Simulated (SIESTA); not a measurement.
SiOs:

```
Os Si
1.0
     2.93779    0.00000    0.00000
     0.00000    2.93779    0.00000
     0.00000    0.00000    2.93779
Os Si
1 1
Cartesian
  0.0000 0.0000 0.0000
  1.4689 1.4689 1.4689
```

The cell comes from a database or a generator and needn't be the stable form of this composition.

Program: SIESTA 5.4.2. Alike in all runs: cell as given; smearing fermi-dirac 0.05 eV; grid cutoff 800 Ry.

**Question.** Order these runs on this cell by their pressure, lowest first.
A. level PBE; potentials or basis PseudoDojo 0.4 standard (PBE files, fully relativistic), DZP (energy shift 0.002 Ry); spin non-collinear, ferromagnetic start, SOC; k mesh 7 × 7 × 7; energy shift 0.002 Ry
B. level LDA; potentials or basis PseudoDojo 0.4 standard (PBE files, fully relativistic), TZP (energy shift 0.002 Ry); spin non-collinear, ferromagnetic start, SOC; k mesh 7 × 7 × 7; energy shift 0.002 Ry
C. level VV10; potentials or basis PseudoDojo 0.5 standard (PBE files), DZP (energy shift 0.01 Ry); spin off; k mesh 9 × 9 × 9; broadening (eV) 0.2 eV; window to (eV) 5 eV; energy shift 0.01 Ry
D. level PBE; potentials or basis PseudoDojo 0.4 standard (PBE files), DZP (energy shift 0.002 Ry); spin off; k mesh 9 × 9 × 9; energy shift 0.002 Ry
E. level PBEsol; potentials or basis PseudoDojo 0.4 standard (PBEsol files), DZP (energy shift 0.01 Ry); spin off; k mesh 9 × 9 × 9; broadening (eV) 0.1 eV; window to (eV) 30 eV; polarisation polarized; direction 1.0 0.0 0.0; optical mesh offset true; energy shift 0.01 Ry

**Answer.** B (-5.8 GPa), E (0.9 GPa), A (3.9 GPa), D (8.8 GPa), C (13.5 GPa).

Caveats: semicore shells carry a single zeta, which can move pressures by several GPa and volumes by a few percent; the basis of atomic orbitals isn't converged, which shifts pressures, moduli and gaps; the potentials were made for another functional, which shifts forces and pressure (some runs); the basis holds too few empty states to meet the f-sum rule, so the spectrum is short of weight at high energy (some runs).

Time and hardware: 5 timed runs behind this (inputs of 2 atoms) took 53 s to 6.4 min of wall time each (median 94 s), on one thread of Arm Neoverse V1. For example: PBE single point, 94 s; PBE single point with spin-orbit coupling, 5.1 min; LDA single point with spin-orbit coupling, 6.4 min. Each time covers all that its run computed. The hosts were shared, so the times are rough.
